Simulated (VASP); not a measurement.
Runs of VASP 6.6.1 on PdPt. The structure is trigonal, space group R-3m (No. 166). Conventional cell: a = 2.767 Å, b = 2.767 Å, c = 13.681 Å, α = 90.00°, β = 90.00°, γ = 120.00°. Pt (site symmetry -3m) has 6 Pt at 2.77 Å and 6 Pd at 2.78 Å as nearest neighbours. Pd (site symmetry -3m) has 6 Pd at 2.77 Å and 6 Pt at 2.78 Å as nearest neighbours. The cell comes from a database or a generator and needn't be the stable form of this composition.

```csv
level,potentials or basis,gap on the mesh (eV),pressure (GPa),relaxed volume (Å³/atom)
PBE,"VASP PAW PBE potentials, release 64 (Pt, Pd)",none,0.1,(b)
LDA,"VASP PAW LDA potentials, release 64 (Pt, Pd)",none,0.0,14.44
BLYP,"VASP PAW PBE potentials, release 64 (Pt, Pd)",none,0.0,16.47
revPBE,"VASP PAW PBE potentials, release 64 (Pt, Pd)",none,0.0,15.63
PBEsol,"VASP PAW PBE potentials, release 64 (Pt, Pd)",none,0.0,14.72
RPBE,"VASP PAW PBE potentials, release 64 (Pt, Pd)",none,0.0,(a)
```

Alike in all rows: task relaxation of cell and atoms; no spin polarisation; cell relaxed; k mesh 11 × 11 × 11; cutoff (eV) 600; smearing fermi-dirac 0.05 eV.

**Question.** Fill in the values left out.

**Answer.** (a) 15.73; (b) 15.38.

Caveats: the PAW data sets were made with another functional, which shifts forces and pressure a little (some runs).

A k mesh can miss the band edges, and the runs leave out spin-orbit coupling on Pd, Pt.

A gap of «none» marks a metal or a gap under the smearing width.

Wall-clock times with 2 atoms in the input: PBE cell relaxation, 11 min; revPBE cell relaxation, 12 min; PBEsol cell relaxation, 12 min; LDA cell relaxation, 16 min; BLYP cell relaxation, 19 min; RPBE cell relaxation, 21 min. They ran on one MPI rank of AMD EPYC 7R43 (Zen 3). Launch command: `mpirun -np 1 vasp_std > vasp.out`. This isn't a like-for-like benchmark. The hosts were shared with other jobs, which can slow a run.
